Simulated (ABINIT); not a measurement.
Runs of ABINIT 10.8.3 (patched build) on Te2Pd (Merenskyite). It takes space group P-3m1 (No. 164, trigonal). Conventional cell: a = 4.037 Å, b = 4.037 Å, c = 5.126 Å, α = 90.00°, β = 90.00°, γ = 120.00°. Around Te (site symmetry 3m) lie 3 Pd at 2.66 Å. Pd (site symmetry -3m) has 6 Te at 2.66 Å as nearest neighbours. 

| task | level | potentials or basis | k mesh | mesh quality | gap on the mesh (eV) | pressure (GPa) | largest force (eV/Å) |
| --- | --- | --- | --- | --- | --- | --- | --- |
| band structure | LDA-PZ | JTH PAW LDA v2.0 | 8 × 8 × 5 | not flagged | none | 1.2 | 0.70 |
| band structure | revPBE | JTH PAW PBE v2.0 | 8 × 8 × 5 | not flagged | none | 9.2 | 1.14 |
| band structure | SOGGA | JTH PAW PBE v2.0 | 8 × 8 × 5 | not flagged | none | (c) | (a) |
| single point | PBE | JTH PAW PBE v2.0 | 6 × 6 × 4 | not flagged | none | 7.7 | 1.09 |
| single point | LDA | JTH PAW LDA v2.0 | 3 × 3 × 2 | coarse | none | 2.4 | 0.61 |
| single point | PBEsol | JTH PAW PBE v2.0 | 5 × 5 × 3 | coarse | none | 3.4 | 0.72 |
| band structure | WC | JTH PAW PBE v2.0 | 8 × 8 × 5 | not flagged | none | 4.0 | 0.92 |
| single point | PBE | JTH PAW PBE v2.0 | 3 × 3 × 2 | coarse | none | 9.0 | (b) |

Alike in all rows: no spin polarisation; cell as given; cutoff (eV) 626; smearing fermi-dirac 0.05 eV.

**Question.** Fill in the values left out.

**Answer.** (a) 0.79; (b) 0.98; (c) 1.9.

Caveats: some runs use coarse meshes; the cell's inner coordinates are idealised or old, which leaves forces on the atoms; spin-orbit coupling is left out, which moves the levels of the heavy elements (some runs); the PAW data sets were made with another functional, which shifts forces and pressure a little (some runs).

A k mesh can miss the band edges, and the runs leave out spin-orbit coupling on Pd, Te.

A gap of «none» marks a metal or a gap under the smearing width.

Wall-clock times with 3 atoms in the input: LDA single point, 12 s; PBEsol single point, 34 s; PBE single point (2 runs), 14 to 81 s each; LDA-PZ band structure, 3.3 min; revPBE band structure, 3.3 min; WC band structure, 3.6 min; SOGGA band structure, 4 min. They ran on one thread of Intel Xeon 6975P-C (Granite Rapids). Launch command: `abinit run.abi > log 2>&1`. This isn't a like-for-like benchmark. The hosts were shared with other jobs, which can slow a run.
